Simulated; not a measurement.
## InTe

Computed with an electronic-structure code (plane waves, PAW, 420 eV cutoff): PBEsol, scalar-relativistic, no spin polarisation, Γ-centred 10×10×10 mesh, 0.05 eV Gaussian smearing. The datasets are the program's generated set soft_2.

```yaml
crystal:
  lattice:
    - [0.00000, 3.07944, 3.07944]
    - [3.07944, 0.00000, 3.07944]
    - [3.07944, 3.07944, 0.00000]
  atoms:
    - { symbol: In, position: [0.00000, 0.00000, 0.00000] }
    - { symbol: Te, position: [0.50000, 0.50000, 0.50000] }
```

The chain of runs began from a cell as deposited in COD, expanded in volume.

Path: Γ–X–U | K–Γ–L–W–X, with Γ = (0.000, 0.000, 0.000), X = (0.500, 0.000, 0.500), U = (0.625, 0.250, 0.625), K = (0.375, 0.375, 0.750), L = (0.500, 0.500, 0.500), W = (0.500, 0.250, 0.750) in reciprocal vectors of the calculation's cell.

Is it a metal or an insulator, and if it has a gap, where are the band edges on this path?

A metal: bands cross the Fermi level.

Bands as a text map, energy in eV from the Fermi level (dashes), each leg drawn with the same width:
```
  3.71 |   *         *            *                     
  3.43 |    *       *    *               *         *    
  3.14 |   *      **     *  *      *      *      *  *   
  2.86 |  *  *****          *                        ***
  2.57 |                  **        *   *     ***       
  2.29 |                             **  *  **          
  2.00 |                   *          ***  *            
  1.71 |                                * *             
  1.43 |                   *             *              
  1.14 |                             ****               
  0.86 |                    *       *    *              
  0.57 |                  *        *      *             
  0.29 |  *                                ******       
  0.00 |---*----------------------*---------------------
 -0.29 |                 *   *                   *      
 -0.57 | *                       *                      
 -0.86 |                                          *     
 -1.14 |                *  ** *                         
 -1.43 |    *         **  *  *  * *******          *    
 -1.71 |**           *        ****       *              
 -2.00 |  *         *    *   *           **             
 -2.29 |*  *       *        *  *                    *   
 -2.57 |    **    *     *     * *         **            
 -2.86 | *   *   *  ****   *                         *  
 -3.14 |      ******                       **         **
 -3.43 |                  *      *                  **  
 -3.71 |  *   *              *              *      *    
 -4.00 |       **        *                   *   **   **
        Γ      X      UK       Γ       L       W       X
```

The calculation's cell holds 29 valence electrons, an odd number. Without magnetic order each band takes two, so one stays part-filled and the crystal must be a metal.

No spin–orbit coupling, a notable omission for heavy elements. Spin polarisation wasn't tried.

Time and hardware: the PBEsol single point behind this (2 atoms in its input) took 4.3 s (wall time) on 4 threads (processor not recorded). The program was a development build.
